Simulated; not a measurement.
**CaHI under changes of volume**

One of the cells (24.697 Å³/atom); the others are scaled copies at fixed shape and fractional positions:

```
I Ca H
1.0
     4.07100    0.00000    0.00000
     0.00000    4.07100    0.00000
     0.00000    0.00000    8.94100
I Ca H
2 2 2
Direct
  0.50000 0.00000 0.32500
  0.00000 0.50000 0.67500
  0.50000 0.00000 0.84000
  0.00000 0.50000 0.16000
  0.50000 0.50000 0.00000
  0.00000 0.00000 0.00000
```

| Property | Result |
| --- | --- |
| Program | unnamed code |
| Functional | PBEsol |
| Potentials or basis | all-electron LAPW, scalar-relativistic |
| Cutoff | 154 eV (chosen from the basis error) |
| Basis error allowed | 0.001 eV/atom |
| k mesh | 7 × 7 × 3 |
| Occupations | fermi-dirac, width 0.05 eV |
| Spin | no spin polarisation |

| volume (Å³/atom) | energy over the lowest point (meV/atom) | pressure (GPa) | gap on the mesh (eV) | largest force (eV/Å) |
| --- | --- | --- | --- | --- |
| 23.215 | 0.00 | -1.0 | 3.22 | 0.906 |
| 23.709 | 4.15 | -1.7 | 3.23 | 0.887 |
| 24.203 | ? | ? | ? | ? |
| 24.697 | 17.98 | -2.8 | 3.25 | 0.855 |
| 25.191 | 27.27 | -3.2 | 3.25 | 0.841 |
| 25.684 | 37.92 | -3.7 | 3.25 | 0.828 |
| 26.178 | 49.77 | -4.0 | 3.25 | 0.816 |

What does the run at 24.203 Å³/atom give?

Energy over the lowest point 10.21 meV/atom; pressure -2.3 GPa; gap on the mesh 3.24 eV; largest force 0.870 eV/Å.

Worked out: A Birch-Murnaghan fit of order 3 (a polynomial in V^(-2/3)) to the other rows has its minimum at 22.55 Å³/atom, just outside them, with B0 = V·E''(V) = 37 GPa and B' = 4.3 at fixed shape and positions, which overstates the stiffness. It gives 10.21 meV/atom at 24.203 Å³/atom, against the run's 10.21, and -dE/dV = -2.3 GPa, against -2.3. A parabola through the other rows of the gap, of slope 0.381 eV per unit of ln V there, gives 3.24 eV, against the run's 3.24.

Energies are extrapolated to zero smearing.

Caveats: spin-orbit coupling is left out, which moves the levels of the heavy elements; an odd mesh through Γ misses points on the zone boundary, where band edges often lie.

Cost: 7 timed runs behind this (PBEsol single point; inputs of 6 atoms) took 2.7 to 3.3 s of wall time each (median 2.9 s), on 4 threads of Intel Xeon 6975P-C (Granite Rapids). Launch command: `dft run input.yaml --threads 4 --pin off --max-ram 12288MiB --backend cpu --events-out ev --progress --plain --runs-dir out`. The hosts were shared with other jobs. The program was a development build.
